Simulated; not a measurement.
**ZrPt: relaxation of cell and atoms**

These are results of DFT, LDA, all-electron LAPW, scalar-relativistic, not measurements.

Command: `dft run input.yaml --threads 1 --pin off --max-ram 2048MiB --backend cpu --events-out ev --progress --plain --runs-dir out` The run took 100 s on 1 thread of Arm Neoverse V1, with other jobs on the host, peak memory 0.41 GiB.

```yaml
crystal:
  lattice:
    - [3.360111, 0.0, 0.0]
    - [0.0, 3.360111, 0.0]
    - [0.0, 0.0, 3.360111]
  atoms:
    - { symbol: Zr, position: [0.5, 0.5, 0.5] }
    - { symbol: Pt, position: [0.0, 0.0, 0.0] }
kpoints:
  mp_grid: { grid: [10, 10, 10] }
scf:
  occupations: { method: fermi_dirac, width: 0.05 }
hamiltonian:
  xc: lda
  pseudopotentials: { kind: all_electron, lapw: { basis_error: 0.001 } }
output:
  forces: true
  stress: true
relax:
  f_tol: 0.005
  max_steps: 80
  cell: {}
```

Spin–orbit coupling is left out, though it moves levels of the heavy atoms by tenths of an eV or more.

Structure from Materials Project entry mp-11554 (possibly hypothetical).

Each frame lists the cell vectors (Å), then Cartesian positions (Å); symmetry keeps all forces zero. Free energies count from the first step, -598502.1413 eV.

The walk took 5 evaluations in all; steps that aren't listed are left out.

Step 1: E = 0.0 meV, P = -10.57 GPa

```
cell 3.3601 0.0000 0.0000 0.0000 3.3601 0.0000 0.0000 0.0000 3.3601
Zr    1.6801    1.6801    1.6801
Pt    0.0000    0.0000    0.0000
```

Step 2:

```
cell 3.1963 0.0000 0.0000 0.0000 3.1963 0.0000 0.0000 0.0000 3.1963
Zr    1.5982    1.5982    1.5982
Pt    0.0000    0.0000    0.0000
```

Step 3: E = -78.4 meV, P = -1.66 GPa

```
cell 3.3005 0.0000 0.0000 0.0000 3.3005 0.0000 0.0000 0.0000 3.3005
Zr    1.6503    1.6503    1.6503
Pt    0.0000    0.0000    0.0000
```

Task: Give the energy, pressure of step 2.

Result: E = +96.4 meV, P = 20.43 GPa, step rejected
```
Zr    1.5982    1.5982    1.5982
Pt    0.0000    0.0000    0.0000
```

Task: How does the relaxation end?

Result: It converges, with a = 3.291 Å, b = 3.291 Å, c = 3.291 Å, α = 90.00°, β = 90.00°, γ = 90.00° (conventional cell, space group Pm-3m). The last solve (on a basis chosen afresh for the final cell, so its energy is not quite comparable) gives E = -80.0 meV, P = -0.03 GPa:
```
cell 3.2911 0.0000 0.0000 0.0000 3.2911 0.0000 0.0000 0.0000 3.2911
Zr    1.6456    1.6456    1.6456
Pt    0.0000    0.0000    0.0000
```
